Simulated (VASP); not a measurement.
# HfO2 (Fm-3m) in VASP: further runs, part 2 of 2

VASP 6.6.1. Earlier steps stand in the parts before.

## 3. Single point, PBE

INCAR reads:

```
PREC = Accurate ; ENCUT = 520
EDIFF = 1E-7 ; ISMEAR = 0
SIGMA = 0.01 ; LREAL = False
LASPH = True ; NELM = 60
ALGO = Normal ; ISIF = 2
LWAVE = False ; LCHARG = False
GGA = PE ; NBANDS = 18
```

KPOINTS reads:

```
regular mesh
0
Gamma
  9 9 9
```

POSCAR reads:

```
HfO2
1.0
    0.0000000000      2.5575000000      2.5575000000
    2.5575000000      0.0000000000      2.5575000000
    2.5575000000      2.5575000000      0.0000000000
Hf O
1 2
Direct
    0.0000000000      0.0000000000      0.0000000000
    0.2500000000      0.2500000000      0.2500000000
    0.7500000000      0.7500000000      0.7500000000
```

Potentials or basis: VASP PAW PBE potentials, release 64 (Hf_pv, O).

On the command line:

```console
$ cat potpaw_PBE.64/Hf_pv/POTCAR potpaw_PBE.64/O/POTCAR > POTCAR
$ mpirun -np 1 vasp_std > vasp.out
```

OUTCAR:

```text
PREC = Accurate
   ENCUT = 520
   EDIFF = 1E-7
   ISMEAR = 0
   LREAL = False
   LASPH = True
   NELM = 60
   ISIF = 2
   GGA = PE

 ion  position               nearest neighbor table
   1  0.000  0.000  0.000-   3 2.21   3 2.21   3 2.21   2 2.21   3 2.21   2 2.21   2 2.21   2 2.21

   2  0.250  0.250  0.250-   1 2.21   1 2.21   1 2.21   1 2.21
   3  0.750  0.750  0.750-   1 2.21   1 2.21   1 2.21   1 2.21

  LATTYP: Found a face centered cubic cell.
 ALAT       =     5.1150000000

  Lattice vectors:

 A1 = (   0.0000000000,   2.5575000000,   2.5575000000)
 A2 = (   2.5575000000,   0.0000000000,   2.5575000000)
 A3 = (   2.5575000000,   2.5575000000,   0.0000000000)

Analysis of symmetry for initial positions (statically):
=====================================================================
 Subroutine PRICEL returns:
 Original cell was already a primitive cell.

 Routine SETGRP: Setting up the symmetry group for a
 face centered cubic supercell.

 Subroutine GETGRP returns: Found 48 space group operations
 (whereof 48 operations were pure point group operations)
 out of a pool of 48 trial point group operations.

The static configuration has the point symmetry O_h .

Analysis of symmetry for dynamics (positions and initial velocities):
=====================================================================
 Subroutine PRICEL returns:
 Original cell was already a primitive cell.

 Routine SETGRP: Setting up the symmetry group for a
 face centered cubic supercell.

 Subroutine GETGRP returns: Found 48 space group operations
 (whereof 48 operations were pure point group operations)
 out of a pool of 48 trial point group operations.

The dynamic configuration has the point symmetry O_h .

 Subroutine INISYM returns: Found 48 space group operations
 (whereof 48 operations are pure point group operations),
 and found     1 'primitive' translations
[... 108 lines left out ...]
   NELECT =      22.0000    total number of electrons
   NUPDOWN=      -1.0000    fix difference up-down
   EMIN   =  10.00;   EMAX   =-10.00  energy-range for DOS
   EFERMI =   0.00;   METHOD = LEGACY
   ISMEAR =     0;   SIGMA  =   0.01  broadening in eV -4-tet -1-fermi 0-gaus
   EFERMI_NEDOS =   21; number of points for ismear=-14 and -15
   IALGO  =     38    algorithm
   IMIX   =      4    mixing-type and parameters
     AMIX     =   0.40;   BMIX     =  1.00
     AMIX_MAG =   1.60;   BMIX_MAG =  1.00
  volume/ion in A,a.u.               =      11.15        75.26
  Fermi-wavevector in a.u.,A,eV,Ry     =   1.423607  2.690227 27.574337  2.026657
  Thomas-Fermi vector in A             =   2.544186
   LORBIT       =      0    0 simple, 1 ext, 2 COOP (PROOUT), +10 PAW based schemes
   GGA     = PE    functional components
   LHFCALC =     F    Hartree Fock is set to
   AEXX    =    0.0000 exact exchange contribution
   IVDW    =     0    specifies the selected vdW correction
   LEPSILON=     F    determine dielectric tensor
   LRPA    =     F    only Hartree local field effects (RPA)
 non-spin polarized calculation
 Gauss-broadening in eV      SIGMA  =   0.01
  energy-cutoff  :      520.00
  volume of cell :       33.46
 maximum number of plane-waves:       914
   NGX = 13   NGY = 13   NGZ = 13

 number of electron      21.9999993 magnetization

 Free energy of the ion-electron system (eV)
  ---------------------------------------------------
  ext. energy  EPLUGINS =         0.00000000
  ---------------------------------------------------
  free energy    TOTEN  =       -30.23356070 eV

  energy without entropy =      -30.23356070  energy(sigma->0) =      -30.23356070

 E-fermi :   4.1213     XC(G=0): -11.6973

 val. band max:        4.0049468000   @ k =  -0.4444   0.4444   0.0000
 cond. band min:       7.8403067024   @ k =   0.4444   0.4444   0.0000
 fundamental gap:      3.8353599024
 Fermi energy:         4.1213459031

 k-point     1 :       0.0000    0.0000    0.0000
  band No.  band energies     occupation
      1     -25.7560      2.00000
      2     -25.7560      2.00000
      3     -25.7560      2.00000
      4     -14.5139      2.00000
      5     -11.6117      2.00000
      6      -1.1272      2.00000
[... 481 lines left out ...]
      5     -12.5659      2.00000
      6      -2.1106      2.00000
[... 10 lines left out ...]
     17      15.8278      0.00000
     18      17.3611      0.00000

 [... further k-points ...]
[... 5 lines left out ...]
  --------------------------------------------------------------------------------------
  -------------------------------------------------------------------------------------
  Total       -1.2525761     -1.2525761     -1.2525761      0.0000000      0.0000000      0.0000000
  in kB      -59.9843278    -59.9843278    -59.9843278      0.0000000      0.0000000      0.0000000
  external PRESSURE =     -59.9843278 kB  Pullay stress =       0.0000000 kB

 VOLUME and BASIS-vectors are now :
 -----------------------------------------------------------------------------
  energy-cutoff  :      520.00
  volume of cell :       33.46
      direct lattice vectors                 reciprocal lattice vectors
     0.000000000  2.557500000  2.557500000    -0.195503421  0.195503421  0.195503421
     2.557500000  0.000000000  2.557500000     0.195503421 -0.195503421  0.195503421
     2.557500000  2.557500000  0.000000000     0.195503421  0.195503421 -0.195503421

 POSITION                                       TOTAL-FORCE (eV/Angst)
 -----------------------------------------------------------------------------------
      0.00000      0.00000      0.00000        -0.000000     -0.000000     -0.000000
      1.27875      1.27875      1.27875         0.000000      0.000000      0.000000
      3.83625      3.83625      3.83625        -0.000000     -0.000000     -0.000000
 -----------------------------------------------------------------------------------
    total drift:                                0.000000      0.000000      0.000000

  FREE ENERGIE OF THE ION-ELECTRON SYSTEM (eV)
  ---------------------------------------------------
  free  energy   TOTEN  =       -30.2335607034 eV

  energy  without entropy=      -30.2335607034  energy(sigma->0) =      -30.23356070
```

OSZICAR:

```text
N       E                     dE             d eps       ncg     rms          rms(c)
DAV:   1     0.944126176011E+02    0.94413E+02   -0.12586E+04  1260   0.120E+03
DAV:   2    -0.318320641370E+02   -0.12624E+03   -0.12269E+03  1596   0.287E+02
DAV:   3    -0.360371825208E+02   -0.42051E+01   -0.41883E+01  1460   0.468E+01
DAV:   4    -0.360632921359E+02   -0.26110E-01   -0.26101E-01  1516   0.410E+00
DAV:   5    -0.360634686891E+02   -0.17655E-03   -0.17655E-03  1446   0.313E-01    0.453E+01
DAV:   6    -0.303827339529E+02    0.56807E+01   -0.20714E+01  1288   0.321E+01    0.399E+01
DAV:   7    -0.302761892152E+02    0.10654E+00   -0.68149E-01  1428   0.678E+00    0.285E+01
DAV:   8    -0.302597487300E+02    0.16440E-01   -0.34450E-01  1368   0.529E+00    0.101E+01
DAV:   9    -0.302331816875E+02    0.26567E-01   -0.75488E-02  1334   0.235E+00    0.271E+00
DAV:  10    -0.302335132304E+02   -0.33154E-03   -0.34876E-03  1400   0.448E-01    0.139E-01
DAV:  11    -0.302335444534E+02   -0.31223E-04   -0.19193E-04  1460   0.115E-01    0.225E-01
DAV:  12    -0.302335595374E+02   -0.15084E-04   -0.41559E-05  1372   0.429E-02    0.116E-02
DAV:  13    -0.302335604978E+02   -0.96037E-06   -0.14053E-06  1504   0.878E-03    0.286E-03
DAV:  14    -0.302335607280E+02   -0.23028E-06   -0.22585E-07  1334   0.312E-03    0.240E-03
DAV:  15    -0.302335607034E+02    0.24608E-07   -0.89429E-09   926   0.626E-04
   1 F= -.30233561E+02 E0= -.30233561E+02  d E =-.133783E-62
```

stdout:

```text
POSCAR found type information on POSCAR HfO
 POSCAR found :  2 types and       3 ions
 scaLAPACK will be used
 LDA part: xc-table for (Slater+PW92), standard interpolation
 POSCAR, INCAR and KPOINTS ok, starting setup
 FFT: planning ... GRIDC
 FFT: planning ... GRID_SOFT
 FFT: planning ... GRID
 WAVECAR not read
 entering main loop
```

Run time: 14 s. Hardware: 1 thread of Intel Xeon 6975P-C (Granite Rapids), shared host; peak memory 0.16 GiB.

Results:

```yaml
Free_energy: -30.2336 eV
Pressure: -6.0 GPa
Band_gap_on_the_k_mesh: 3.84 eV, indirect (least direct gap 3.95 eV)
```

Levels at points of the mesh, in eV from the valence-band top:
| k point | band 7 | band 8 | band 9 | band 10 | band 11 | band 12 | band 13 | band 14 | band 15 | band 16 |
| --- | --- | --- | --- | --- | --- | --- | --- | --- | --- | --- |
| (0.00, 0.00, 0.00) | -5.13 | -5.13 | -0.54 | -0.54 | -0.54 | 3.86 | 3.86 | 5.67 | 10.14 | 10.14 |

Caveat: spin-orbit coupling is left out, which moves the levels of the heavy elements; an odd mesh through Γ misses points on the zone boundary, where band edges often lie. PBE gaps usually lie below the measured ones, often by a third to a half.

## 4. Single point, PBE

INCAR reads:

```
SYSTEM = HfO2
  PREC = Accurate
  ENCUT = 520
  EDIFF = 1E-6
  ISMEAR = 0
  SIGMA = 0.01
  LREAL = .False.
  LASPH = .True.
  NELM = 60
  ALGO = Normal
  ISIF = 2
  LWAVE = .False.
  LCHARG = .False.
  GGA = PE
  NBANDS = 18
```

KPOINTS reads:

```
regular mesh
0
Gamma
  8 8 8
  0 0 0
```

POSCAR is that of step 3.

On the command line:

```console
$ cat potpaw_PBE.64/Hf_pv/POTCAR potpaw_PBE.64/O/POTCAR > POTCAR
$ mpirun -np 1 vasp_std > vasp.out
```

Wall time 10 s (1 thread of Intel Xeon 6975P-C (Granite Rapids), shared host); peak memory 0.16 GiB.

The run converged. Its results:

```yaml
Free_energy: -30.2336 eV
Pressure: -6.0 GPa
Band_gap_on_the_k_mesh: 3.73 eV, direct
```

Levels at points of the mesh, in eV from the valence-band top:
```
           k point  band 8  band 9  band 10  band 11  band 12  band 13  band 14  band 15
(0.00, 0.00, 0.00)   -5.18   -0.59    -0.59    -0.59     3.82     3.82     5.62    10.09
(0.50, 0.00, 0.00)   -3.00   -2.67    -1.80    -1.80     4.51     4.51     6.74     8.98
(0.50, 0.50, 0.00)   -3.40   -1.48    -1.48     0.00     3.73     5.36     6.39     7.93
```

Caveat: spin-orbit coupling is left out, which moves the levels of the heavy elements.

## 5. Single point, PBE

INCAR reads:

```
PREC     = Accurate       # precision mode
ENCUT    = 520            # plane-wave cutoff, eV
EDIFF    = 1E-6           # SCF threshold, eV
ISMEAR   = 0              # smearing method
SIGMA    = 0.01           # smearing width, eV
LREAL    = False          # projectors in reciprocal space
LASPH    = True           # aspherical terms in the spheres
NELM     = 80             # most SCF steps
ALGO     = Normal         # electronic algorithm
ISIF     = 2              # what is computed and relaxed
LWAVE    = False          # write WAVECAR
LCHARG   = True           # write CHGCAR
GGA      = PE             # functional
LELF     = True           # ELF
LVHAR    = True         
NBANDS   = 18             # bands
```

KPOINTS reads:

```
regular mesh
0
Gamma
  5 5 5
```

POSCAR is that of step 4.

On the command line:

```console
$ cat potpaw_PBE.64/Hf_pv/POTCAR potpaw_PBE.64/O/POTCAR > POTCAR
$ mpirun -np 1 vasp_std > vasp.out
```

It took 5.2 s on 1 thread of Intel Xeon 6975P-C (Granite Rapids), shared host; peak memory 0.15 GiB.

Results (log left out):

| Quantity | Value |
| --- | --- |
| Free energy | -30.2336 eV |
| Pressure | -6.0 GPa |
| Band gap on the k mesh | 4.01 eV, indirect (least direct gap 4.33 eV) |

Levels at points of the mesh, in eV from the valence-band top:
```csv
k point,band 8,band 9,band 10,band 11,band 12,band 13,band 14,band 15
"(0.00, 0.00, 0.00)",-4.99,-0.40,-0.40,-0.40,4.01,4.01,5.82,10.28
```

Caveat: the k mesh is coarse (spacing up to 0.43 Å⁻¹), so the values aren't converged; spin-orbit coupling is left out, which moves the levels of the heavy elements; an odd mesh through Γ misses points on the zone boundary, where band edges often lie.

## 6. The runs side by side

```tsv
k mesh	mesh quality	gap on the mesh (eV)	pressure (GPa)
6 × 6 × 6	not flagged	3.73	-6.0
9 × 9 × 9	not flagged	3.84	-6.0
8 × 8 × 8	not flagged	3.73	-6.0
5 × 5 × 5	coarse	4.01	-6.0
```

Alike in all rows: task single point; level PBE; potentials or basis VASP PAW PBE potentials, release 64 (Hf_pv, O); no spin polarisation; cell as given; cutoff (eV) 520; smearing gaussian 0.01 eV.

Caveats: some runs use coarse meshes; spin-orbit coupling is left out, which moves the levels of the heavy elements; an odd mesh through Γ misses points on the zone boundary, where band edges often lie (some runs).

Absolute energies hang on the potentials; compare differences alone.
